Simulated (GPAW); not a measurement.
Crystal: CaF2.

```
Ca F
1.0
     3.74957    0.00000    0.00000
     0.00000    3.74957    0.00000
     0.00000    0.00000    3.02289
Ca F
1 2
Direct
  0.00000 0.00000 0.50000
  0.50000 0.00000 0.00000
  0.00000 0.50000 0.00000
```

The cell comes from a database or a generator and needn't be the stable form of this composition.

```yaml
Program: GPAW 26.7.0
Task: single point
Functional: PBE
Potentials_or_basis: GPAW PAW data sets (gpaw-data 1.2.1)
Cutoff: 800 eV
Basis: pw
k_mesh: 7 × 7 × 9
Occupations: fermi-dirac, width 0.05 eV
Spin: no spin polarisation
```

On this cell: pressure -1.3 GPa; largest force under 0.003 eV/Å; band gap on the k mesh 5.22 eV, indirect (least direct gap 5.76 eV).

The same run follows on a disturbed copy (atoms moved at random, drawn with an rms of 0.05 Å):

```
Ca F
1.0
     3.74957    0.00000    0.00000
     0.00000    3.74957    0.00000
     0.00000    0.00000    3.02289
Ca F
1 2
Direct
  0.99767 0.00677 0.51218
  0.49750 0.98935 0.00991
  0.01195 0.50573 0.00028
```

**Question.** What changes?

**Answer.** The energy moves by +4.6 meV/atom; pressure -1.3 GPa; largest force 0.297 eV/Å; band gap on the k mesh 5.22 eV, indirect (least direct gap 5.75 eV).

Forces on the atoms (eV/Å):
```
Ca   0.037 -0.054 -0.062
F    0.171  0.240  0.035
F   -0.209 -0.186  0.028
```

Stress tensor (GPa, compression positive):
```
-1.27  0.12  0.03
 0.12 -1.23  0.03
 0.03  0.03 -1.29
```

Caveats: an odd mesh through Γ misses points on the zone boundary, where band edges often lie.

Run times: of two timed runs behind this (PBE single point; inputs of 3 atoms), the shorter needed 1.7 min of wall time and the longer 5.2 min, on one thread of Intel Xeon at 2.5 GHz (Skylake/Cascade Lake). The hosts were shared, so the times are rough.
